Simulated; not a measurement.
Two states of VF2

```
F V
1.0
     4.76859    0.00000    0.00000
     0.00000    4.76859    0.00000
     0.00000    0.00000    3.21182
F V
4 2
Direct
  0.30500 0.30500 0.00000
  0.19500 0.80500 0.50000
  0.69500 0.69500 0.00000
  0.80500 0.19500 0.50000
  0.00000 0.00000 0.00000
  0.50000 0.50000 0.50000
```

Level: PBE, with U_eff = 5.88 eV on V d (all-electron-ortho-atomic projectors); 420 eV; 5×5×7 Γ-centred mesh; fermi-dirac occupations (width 0.1463 eV); the program, fixed geometry.

State A: V5 down, V6 up (collinear spin). State B: V5 up, V6 up (collinear spin).

**Question.** Compare the two self-consistent states.

**Answer.** State A is lower by 1.1 meV an atom at zero smearing.

```json
{"state": "A", "free energy (meV/atom)": "0.0", "largest moment in a small sphere (μB)": "2.25", "net moment (μB/cell)": "0.00", "gap on mesh (eV)": "4.26", "pressure (GPa)": "12.1", "largest force (eV/Å)": "0.07"}
{"state": "B", "free energy (meV/atom)": "1.1", "largest moment in a small sphere (μB)": "2.26", "net moment (μB/cell)": "6.00", "gap on mesh (eV)": "3.22", "pressure (GPa)": "12.2", "largest force (eV/Å)": "0.07"}
```

Origin: a database entry at a rescaled volume. Caveats: atoms or cell far from equilibrium; an odd or shifted mesh can miss the band edges, so this level's true gap may be smaller.

Time and hardware: of two timed runs behind this (inputs of 6 atoms), the shorter took 51 s of wall time and the longer 2.2 min, on one thread (processor not recorded). The program was a development build.
